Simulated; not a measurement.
# SiO2 (P3_121) in the unnamed code: settings compared

Aim: see how the results for SiO2 move with the level of theory and the settings. Levels: HSE06, PBE0. Tasks: single point.

Program: the unnamed code. These are calculated values, not measurements. Logs are shortened: lines on timing, memory, paths and dates and some standing lists are left out, and cuts for length are marked.

### Step 1. Starting point

Symmetry: P3_121, No. 152, trigonal system. Conventional cell: a = 4.915 Å, b = 4.915 Å, c = 5.431 Å, α = 90.00°, β = 90.00°, γ = 120.00°. Si (site symmetry 2) is surrounded by 4 O at 1.61 to 1.62 Å. O (site symmetry 1) is surrounded by 2 Si at 1.61 to 1.62 Å.

The cell comes from a database or a generator and needn't be the stable form of this composition.

### Step 2. Single point, HSE06

input

```
crystal:
  lattice:
    - [4.9149661767, 0.0, 0.0]
    - [-2.4574830884, 4.2564855678, 0.0]
    - [0.0, 0.0, 5.43130114]
  atoms:
    - { symbol: Si, position: [0.46891141, 0.0, 0.3333333333] }
    - { symbol: Si, position: [0.0, 0.46891141, 0.6666666667] }
    - { symbol: Si, position: [0.53108859, 0.53108859, 0.0] }
    - { symbol: O, position: [0.85582882, 0.58660571, 0.8817756867] }
    - { symbol: O, position: [0.73077689, 0.14417118, 0.5484423533] }
    - { symbol: O, position: [0.41339429, 0.26922311, 0.21510902] }
    - { symbol: O, position: [0.14417118, 0.73077689, 0.4515576467] }
    - { symbol: O, position: [0.58660571, 0.85582882, 0.1182243133] }
    - { symbol: O, position: [0.26922311, 0.41339429, 0.78489098] }
hamiltonian:
  xc: hse06
  pseudopotentials: { kind: paw }
kpoints:
  mp_grid: { grid: [4, 4, 4] }
scf:
  occupations: { method: fermi_dirac, width: 0.05 }
output:
  forces: true
  stress: true
  eigenvalues: true
```

Potentials or basis: unnamed-code PAW.

Log:

```text
Warning: output.stress: scf.convergence.dr2_threshold = 1e-7 eV (the SCF's general default) is looser than the 9e-10 eV advised for a printed stress (1e-10 eV for each atom of the cell: 9). What an SCF threshold leaves in a stress goes as its square root, and in the free energy as the threshold itself, and one threshold admits the most on a small cell: of the crystals measured, under no hybrid functional and no lock of the moments, on runs that ended without the residual-converged pass, on stresses that held no estimate of that error, the worst erred by over 100 MPa in a component at 1e-7 eV an atom and by under 5 at 1e-10. Set scf.convergence.dr2_threshold to 9e-10 eV or tighter. The threshold is an SCF's pass mark: one that does not reach it within its budget of iterations ends unconverged, or closes short of it on a stop that the run arms, and scf.convergence.dr2_threshold's page says what that costs each kind of run
Warning: output.stress: scf.exx.energy_threshold = 1e-6 eV is looser than the 9e-8 eV advised for a stress under a hybrid functional (1e-8 eV for each atom of the cell: 9). Every SCF of the exchange loop can meet its threshold on dr2 while the loop round them stops early: no threshold on dr2 bounds what that leaves in the stress. Set scf.exx.energy_threshold to 9e-8 eV or tighter. The threshold is the loop's pass mark: a loop that does not reach it within its budget of cycles ends unconverged, and scf.exx.energy_threshold's page has the law
GPUs: using 1 of 1 available (devices: 1).
Engine: dft, x86_64-unknown-linux-gnu
Pseudopotentials: kind: paw
Pseudopotential: Si, paw, valence charge 4, recommended cutoff 420 eV (normal), Si.paw
Pseudopotential: O, paw, valence charge 6, recommended cutoff 420 eV (normal), O.paw
Functional definition: HSE06
  parameter a = 0.25
  parameter omega = 0.11/bohr
  exchange = pbe_x - a*pbe_x_sr(omega) + a*exact_x_sr(omega)
  correlation = pbe_c
device memory: the entry about to start is reckoned to put 1.2 GiB on a device that reports 45.6 GiB free (of which the cap on the GPU budget leaves the run 18.0 GiB)
GPU FFT provider: cuFFT
GPU libraries: cuBLAS 13.8.2, cuFFT 12.4.0, cuSOLVER 12.3.4
Crystal: 9 atoms, lattice volume = 113.625 Å³
Basis set: ecut = 420 eV, 2209 PW (Γ), exchange–correlation on 72×72×80 points (8 copies of the dense FFT grid, shifted against one another)
Bands: 33, of which v1, the nominal top of the filled ones, is band 24 counted from 1 (23 counted from 0)
Symmetry: 6 space group operations
Space group: P3121 (ITA 152), of the structure as read, at distance tolerance 4.8e-5 Å
k-points: 13 of 64 (time reversal used)
Non-local potential: Si, projectors of the file, l = 0: 2, l = 1: 2, l = 2: 2
Non-local potential: O, projectors of the file, l = 0: 2, l = 1: 2, l = 2: 1
PAW form: soft (Blöchl's): semilocal exchange-correlation on the pseudo side does not see the compensation charge
PAW frozen core: Si, regenerated for the run's functional, and the local potential with it (the file was generated under x = pbe(κ = 0.804, μ = 0.2195149727645171), c = pbe(β = 0.06672455060314922))
PAW frozen core: O, regenerated for the run's functional, and the local potential with it (the file was generated under x = pbe(κ = 0.804, μ = 0.2195149727645171), c = pbe(β = 0.06672455060314922))
PAW one-centre angular grid: Si, 110 points (default); XC on 64 Gauss nodes
PAW one-centre angular grid: O, 110 points (default); XC on 96 Gauss nodes
Initial density: superposition of atomic densities (neutral atoms: chi_scale 0, normalization atom), corrected by the library's trained network
Initial wavefunctions: pseudopotential atomic-orbital guess
GPU buffer pool allocated for 51840 grid points (all kernels)
GPU transforms: local potential and band sums: pruned to the plane-wave sphere, on 36×36×40
Functional: x = pbe(κ = 0.804, μ = 0.2195149727645171), c = pbe(β = 0.06672455060314922), warm-up for x = pbe(κ = 0.804, μ = 0.2195149727645171) + 0.25 (exact − pbe) at short range (hse, ω = 0.20786987370883472 Å⁻¹), c = pbe(β = 0.06672455060314922); HSE06 as pw.x's `hse` composes it (authors' and Libxc's form: `xc: wpbeh`)
SCF iter   1: F=—  HF=-5322.149324 eV  |F-HF|=—  |Δ(HF+E_count)|=         —  Δρ=1.17e-3  dr2=8.13e-4  ethr=1.77e-3  ⟨swp⟩=2.0  Hψ=3240  notcnv=0
preconditioner: auto → none  [insulator: Δε(μ)=5.970 eV  Ē_g=16.965 eV  σ=0.050 eV  W_gap=1.00  n_scr=22 (ndim 8)  ℏωp=24.1 eV  f_vac=0.113  D(μ)=0.00/eV (n_scr^D=0)]
iter 2 solved again at ethr=1.55e-7 eV; its pass at ethr=1.69e-6 eV (dr2=7.43e-5 eV) is discarded
SCF iter   2: F=-5322.151062 eV  HF=-5322.150577 eV  |F-HF|=4.85e-4  |Δ(HF+E_count)|=   1.25e-3  Δρ=5.29e-4  dr2=7.43e-5  ethr=1.55e-7  ⟨swp⟩=2.2  Hψ=1840  notcnv=0
SCF 1 stopped early in 2 iterations: F = -5322.151062 eV  dr2 = 7.43e-5
device memory: the entry about to start is reckoned to put 1.7 GiB on a device that reports 45.4 GiB free (of which the cap on the GPU budget leaves the run 18.0 GiB)
GPU FFT provider: cuFFT
GPU libraries: cuBLAS 13.8.2, cuFFT 12.4.0, cuSOLVER 12.3.4
Initial density: handed on by an earlier stage of this run
Initial wavefunctions: those handed on with the density
GPU buffer pool allocated for 51840 grid points (all kernels)
GPU transforms: local potential and band sums: pruned to the plane-wave sphere, on 36×36×40
Functional: x = pbe(κ = 0.804, μ = 0.2195149727645171) + 0.25 (exact − pbe) at short range (hse, ω = 0.20786987370883472 Å⁻¹), c = pbe(β = 0.06672455060314922); HSE06 as pw.x's `hse` composes it (authors' and Libxc's form: `xc: wpbeh`)
Exchange kernel: α = 0.2500, screened, ω = 0.2079 Å⁻¹, Wigner–Seitz truncation, v(0) = 1044.9111 eV·Å³, q-mesh 4×4×4, nearest image of the exchange supercell L = 19.66 Å, pair-density grid 24×24×27, without the augmentation charges, whose exchange is taken in its separable form by FFT convolution over the k-point mesh (sized by the pseudopotential files, 30×30×40 at the most), smooth part of the exact exchange by density-matrix convolution in up to 2.62 GiB of GPU memory as planned if the GPU has room (build and FFT work areas not counted)
Frozen-core exchange: fock
SCF iter   1: F=—  HF=-5323.251935 eV  |F-HF|=—  |Δ(HF+E_count)|=         —  Δρ=6.79e-3  dr2=3.93e-2  ethr=1.55e-6  ⟨swp⟩=10.1  Hψ=2322  notcnv=0
preconditioner: auto → none  [insulator: Δε(μ)=7.810 eV  Ē_g=19.500 eV  σ=0.050 eV  W_gap=1.00  n_scr=22 (ndim 8)  ℏωp=24.1 eV  f_vac=0.111  D(μ)=0.00/eV (n_scr^D=0)]
SCF iter   2: F=—  HF=-5323.239041 eV  |F-HF|=—  |Δ(HF+E_count)|=   1.29e-2  Δρ=3.73e-3  dr2=6.35e-3  ethr=1.55e-6  ⟨swp⟩=4.2  Hψ=1514  notcnv=0
SCF iter   3: F=—  HF=-5323.252469 eV  |F-HF|=—  |Δ(HF+E_count)|=   1.34e-2  Δρ=1.53e-3  dr2=2.58e-3  ethr=1.55e-6  ⟨swp⟩=5.0  Hψ=1347  notcnv=0
SCF iter   4: F=—  HF=-5323.251639 eV  |F-HF|=—  |Δ(HF+E_count)|=   8.30e-4  Δρ=1.27e-4  dr2=2.86e-5  ethr=1.55e-6  ⟨swp⟩=4.0  Hψ=1077  notcnv=0
SCF iter   5: F=—  HF=-5323.251818 eV  |F-HF|=—  |Δ(HF+E_count)|=   1.79e-4  Δρ=1.84e-4  dr2=3.39e-5  ethr=1.73e-8  ⟨swp⟩=5.5  Hψ=1618  notcnv=0
SCF iter   6: F=-5323.251807 eV  HF=-5323.251808 eV  |F-HF|=1.12e-6  |Δ(HF+E_count)|=   1.02e-5  Δρ=3.62e-5  dr2=1.94e-6  ethr=1.73e-8  ⟨swp⟩=4.0  Hψ=1240  notcnv=0
SCF 2 stopped early in 6 iterations: F = -5323.251807 eV  dr2 = 1.94e-6
  Residual-converged pass: ⟨swp⟩=4.0  Hψ=1095  notcnv=0  max |occ|·‖R‖ = 6.6e-6 eV (tolerance 6.7e-6 eV)  dr2=1.96e-6  dr2_onsite=3.95e-8  max |Δocc| = 0.0e0
hybrid outer 1: dexx = +1.624e-2 eV, tail = 2.66e-5 eV
GPU FFT provider: cuFFT
GPU libraries: cuBLAS 13.8.2, cuFFT 12.4.0, cuSOLVER 12.3.4
GPU buffer pool allocated for 51840 grid points (all kernels)
GPU transforms: local potential and band sums: pruned to the plane-wave sphere, on 36×36×40
Exchange kernel: α = 0.2500, screened, ω = 0.2079 Å⁻¹, Wigner–Seitz truncation, v(0) = 1044.9111 eV·Å³, q-mesh 4×4×4, nearest image of the exchange supercell L = 19.66 Å, pair-density grid 24×24×27, without the augmentation charges, whose exchange is taken in its separable form by FFT convolution over the k-point mesh (sized by the pseudopotential files, 30×30×40 at the most), smooth part of the exact exchange by density-matrix convolution in up to 2.62 GiB of GPU memory as planned if the GPU has room (build and FFT work areas not counted)
Frozen-core exchange: fock
SCF iter   1: F=—  HF=-5323.251929 eV  |F-HF|=—  |Δ(HF+E_count)|=         —  Δρ=3.89e-5  dr2=7.13e-7  ethr=2.77e-7  ⟨swp⟩=6.7  Hψ=1066  notcnv=0
preconditioner: auto → none  [insulator: Δε(μ)=7.811 eV  Ē_g=19.482 eV  σ=0.050 eV  W_gap=1.00  n_scr=22 (ndim 8)  ℏωp=24.1 eV  f_vac=0.122  D(μ)=0.00/eV (n_scr^D=0)]
SCF iter   2: F=—  HF=-5323.251930 eV  |F-HF|=—  |Δ(HF+E_count)|=   5.44e-7  Δρ=1.81e-5  dr2=2.51e-7  ethr=1.06e-9  ⟨swp⟩=4.0  Hψ=1283  notcnv=0
SCF iter   3: F=—  HF=-5323.251930 eV  |F-HF|=—  |Δ(HF+E_count)|=   2.60e-7  Δρ=1.12e-5  dr2=1.00e-7  ethr=4.40e-10  ⟨swp⟩=4.2  Hψ=822  notcnv=0  defer=21
SCF iter   4: F=—  HF=-5323.251930 eV  |F-HF|=—  |Δ(HF+E_count)|=   2.78e-8  Δρ=3.50e-6  dr2=1.33e-8  ethr=2.00e-10  ⟨swp⟩=4.8  Hψ=870  notcnv=0  defer=11
SCF iter   5: F=-5323.251930 eV  HF=-5323.251930 eV  |F-HF|=3.02e-10  |Δ(HF+E_count)|=  2.59e-10  Δρ=5.96e-7  dr2=7.76e-10  ethr=1.93e-11  ⟨swp⟩=4.6  Hψ=1273  notcnv=0  defer=6
SCF 3 converged in 5 iterations: F = -5323.251930 eV  dr2 = 7.76e-10
  Residual-converged pass: ⟨swp⟩=3.0  Hψ=943  notcnv=0  max |occ|·‖R‖ = 9.2e-7 eV (tolerance 9.4e-7 eV)  dr2=7.89e-10  dr2_onsite=2.21e-11  max |Δocc| = 0.0e0
hybrid outer 2: dexx = +3.096e-7 eV, tail = 6.95e-9 eV, Δε = 7.46e-4 eV (about 1.42e-5 eV left of the loop's levels), ΔF = 3.71e-3 eV/Å (tail 3.42e-4)
hybrid SCF converged: 2 outer / 11 inner (+2 warm-up), last move |dexx| = 3.10e-7 eV, tail = 6.95e-9 eV
Stability not checked: this state was not tested for a lower state beside it, because the functional holds exact exchange (a hybrid, or Hartree-Fock), whose exchange loop this test does not read (fock_operator; see scf.lower_state_search)
Free energy (F): -5323.251930 eV
Frozen-core exchange: fock
Harris-Foulkes:  -5323.251930 eV  (|F-HF|=3.02e-10)
Internal energy: -5323.251930 eV  (E = F + TS)
E sigma→0 (E₀):  -5323.251930 eV
Fermi energy:    5.112200 eV
--- Per-component energies (eV) ---
  E_band       = -293.640254
  E_kinetic    = 1215.273584
  E_local      = -2953.381798  (includes V_loc(G=0)·N_el)
  E_nonlocal   = 352.399635
  E_hartree    = 1063.089787
  E_xc         = -493.281968
  E_vxc        = -568.215250  (∫ρ·V_xc dr)
  E_exx        = -138.337628  (= α·E_x^exact, valence–valence)
  E_paw        = -2477.310197  (= ΣΔE_a)
  E_vpaw       = -189.235941  (= ΣTr[D̂ρ^β])
  E_aug_tail   = 0.015499  (compensation charges beyond the density's cutoff)
  E_ewald      = -1891.381536
  E_core_change = -0.337308  (= ΣΔE_core)
  E_smearing   = -0.000000  (= −TS)
  E_closure    = -0.000000  (closes the sum)
  Σ components = -5323.251930   (vs F -5323.251930, Δ=0.00e0)
--- Forces (eV/Å), atoms counted from 1 ---
  atom   1  Si     0.01259007     0.00000000     0.00000000
  atom   2  Si    -0.00629503     0.01090332    -0.00000000
  atom   3  Si    -0.00629503    -0.01090332     0.00000000
  atom   4  O     -0.04380078    -0.03599471    -0.03018230
  atom   5  O     -0.00927194     0.05592995    -0.03018230
  atom   6  O      0.05307273    -0.01993523    -0.03018230
  atom   7  O      0.05307273     0.01993523     0.03018230
  atom   8  O     -0.00927194    -0.05592995     0.03018230
  atom   9  O     -0.04380078     0.03599471     0.03018230
  max |Σ_I F_I| component: 1.73e-17 eV/Å
--- Stress (GPa, compression-positive) ---
        0.256691       0.000000      -0.000000
        0.000000       0.256691       0.000000
       -0.000000       0.000000      -0.103197
  P = ⅓ Tr σ = 0.1367 GPa (1.367 kbar)
--- Band table (eV; the first three rows and the last of 13) ---
  k-point 0: bands = ["-19.7806", "-18.1920", "-18.1920", "-17.5112", "-17.4892", "-17.4892", "-7.4235", "-7.4235", "-4.4765", "-4.3796", "-4.2397", "-4.2397", "-1.9369", "-1.9369", "-1.6927", "-1.4184", "-0.3508", "-0.3508", "-0.3285", "0.0998", "0.0998", "0.4260", "0.8473", "0.8473", "8.9462", "12.3956", "12.3956", "12.9056", "12.9056", "14.1930", "14.9752", "15.4898", "15.9281"]
  k-point 1: bands = ["-19.6533", "-18.7682", "-17.7260", "-17.5108", "-17.5024", "-17.4737", "-8.2587", "-6.3320", "-4.7114", "-4.5411", "-4.4642", "-3.8292", "-1.9991", "-1.7119", "-1.6063", "-1.2007", "-0.6489", "-0.4865", "-0.3911", "-0.3841", "0.0538", "0.5861", "0.9255", "1.0594", "9.5605", "12.2297", "12.3077", "12.3546", "13.3873", "13.9997", "14.4769", "15.4060", "15.5330"]
  k-point 2: bands = ["-19.2935", "-19.2935", "-17.5430", "-17.5089", "-17.5089", "-17.4667", "-8.5728", "-5.3315", "-5.3315", "-4.6159", "-4.6159", "-3.6012", "-1.6847", "-1.6847", "-1.6554", "-0.9410", "-0.9410", "-0.7197", "-0.7197", "-0.4196", "-0.0731", "0.9223", "0.9223", "1.0609", "10.9693", "10.9693", "12.0710", "12.8776", "12.8776", "13.8228", "14.9029", "14.9029", "15.0234"]
  k-point 12: bands = ["-19.1847", "-18.7717", "-18.2178", "-17.6014", "-17.5410", "-17.5410", "-7.3995", "-6.3319", "-5.5733", "-4.2164", "-4.1185", "-3.9206", "-2.2241", "-1.9932", "-1.4994", "-1.1582", "-0.8813", "-0.6584", "-0.0492", "0.0656", "0.1739", "0.4151", "0.5856", "0.7641", "12.0325", "12.3916", "12.7790", "13.0839", "13.5394", "13.5906", "13.7717", "14.4794", "14.5918"]
```

Wall time 21 s (1 × NVIDIA H100 80GB HBM3 with 2 threads of AMD EPYC 7R13 (Zen 3), shared host); peak memory 2.1 GiB.

What came out:

```yaml
Free_energy: -5323.2519 eV
Pressure: 0.1 GPa
Largest_force: 0.064 eV/Å
Band_gap_on_the_k_mesh: 7.81 eV, indirect (least direct gap 8.10 eV)
```

Forces in eV/Å, atoms in the order of the input:
```
Si   0.013  0.000  0.000
Si  -0.006  0.011  0.000
Si  -0.006 -0.011  0.000
O   -0.044 -0.036 -0.030
O   -0.009  0.056 -0.030
O    0.053 -0.020 -0.030
O    0.053  0.020  0.030
O   -0.009 -0.056  0.030
O   -0.044  0.036  0.030
```

Stress tensor (GPa, compression positive):
```
 0.26  0.00  0.00
 0.00  0.26  0.00
 0.00  0.00 -0.10
```

Caveat: the pressure holds a Pulay correction of +0.4 GPa for the finite cutoff; the PAW data sets come from PBE, with cores solved anew for the run's functional, which leaves a small shift of forces and pressure; the thresholds are loose for stress.

### Step 3. Single point, PBE0

input, as its differences from that of step 2:

```diff
@@ -16,3 +16,3 @@
 hamiltonian:
-  xc: hse06
+  xc: pbe0
   pseudopotentials: { kind: paw }
```

Potentials or basis: unnamed-code PAW.

Wall time 31 s (1 × NVIDIA H100 80GB HBM3 with 2 threads of AMD EPYC 7R13 (Zen 3), shared host); peak memory 2.1 GiB.

It converged, with:

- Free energy: -5324.3030 eV
- Pressure: 0.0 GPa
- Largest force: 0.070 eV/Å
- Band gap on the k mesh: 8.58 eV, indirect (least direct gap 8.87 eV)

Forces in eV/Å, atoms in the order of the input:
```
Si   0.012  0.000  0.000
Si  -0.006  0.010  0.000
Si  -0.006 -0.010  0.000
O   -0.046 -0.041 -0.033
O   -0.012  0.060 -0.033
O    0.058 -0.019 -0.033
O    0.058  0.019  0.033
O   -0.012 -0.060  0.033
O   -0.046  0.041  0.033
```

Stress tensor (GPa, compression positive):
```
 0.14  0.00  0.00
 0.00  0.14  0.00
 0.00  0.00 -0.22
```

Levels at points of the mesh, in eV from the valence-band top:
```csv
k point,band 21,band 22,band 23,band 24,band 25,band 26,band 27,band 28
"(0.00, 0.00, 0.00)",-1.04,-0.71,-0.29,-0.29,8.58,12.04,12.04,12.56
"(0.00, 0.00, -0.50)",-1.21,-0.21,-0.21,-0.07,10.61,10.61,11.71,12.53
"(0.00, -0.50, 0.00)",-1.03,-0.79,-0.26,-0.02,10.99,11.72,12.47,12.48
"(0.00, -0.50, -0.50)",-0.90,-0.86,-0.60,-0.17,11.77,12.21,12.38,12.52
```

Caveat: the pressure holds a Pulay correction of +0.4 GPa for the finite cutoff; the PAW data sets come from PBE, with cores solved anew for the run's functional, which leaves a small shift of forces and pressure; the thresholds are loose for stress. A k mesh can miss the band edges.
